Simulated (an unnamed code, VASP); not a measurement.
One calculation of SiS2, two programs

```xyz
6
Lattice="-3.1847 5.5438 2.7963 3.1847 -5.5438 2.7963 3.1847 5.5438 -2.7963" Properties=species:S:1:pos:R:3 pbc="T T T"
Si    0.0000    0.0000    4.1945
Si    0.0000    0.0000    1.3982
S     2.0290    4.3910    2.7963
S     1.1557    1.1528    0.0000
S     2.0290    6.6966    0.0000
S     1.1557   -1.1528    2.7963
```

Alike in both runs: functional PBE; k mesh 6 × 6 × 6; occupations gaussian, width 0.02 eV; no spin polarisation.

The unnamed code relaxed the structure, and its values are those at the end. VASP's run is a single point on that final structure, the one shown.

```csv
,VASP,unnamed code
version,VASP 6.6.1,unnamed code
potentials or method,"VASP PAW PBE potentials, release 64 (Si, S)","scalar-relativistic, plane waves, PAW"
plane-wave cutoff (eV),520,420
valence electrons in the cell,32,32
```

```csv
,VASP,unnamed code,unnamed code less VASP
gap on the k mesh at the Fermi level (eV),3.11,3.09,-0.015
least direct gap on the mesh (eV),3.46,3.44,-0.013
pressure (GPa),-0.2,0.0,+0.17
rms of the force components (eV/Å),0.024,0.002,-0.0221
```

With one functional, cell and mesh, what is left measures potentials, basis and numerics.

A k mesh can miss the band edges. As with any semilocal functional, this PBE gap is likely too small.

Time and hardware:

|  | unnamed code | VASP |
| --- | --- | --- |
| wall time | 5.2 s | not given |
| run on | 4 threads | 1 core |
| processor | Intel Xeon Platinum 8488C (Sapphire Rapids) | AMD EPYC 7R43 (Zen 3) |
| launch command | `dft run input.yaml --threads 4 --pin off --max-ram 8192MiB --backend cpu --events-out ev --progress --plain --runs-dir out` | `mpirun -np 1 vasp_std > vasp.out` |

Each run was timed once on a shared host, so it is rough. The unnamed code's time covers its whole relaxation, of 2 steps. The unnamed code was a development build.
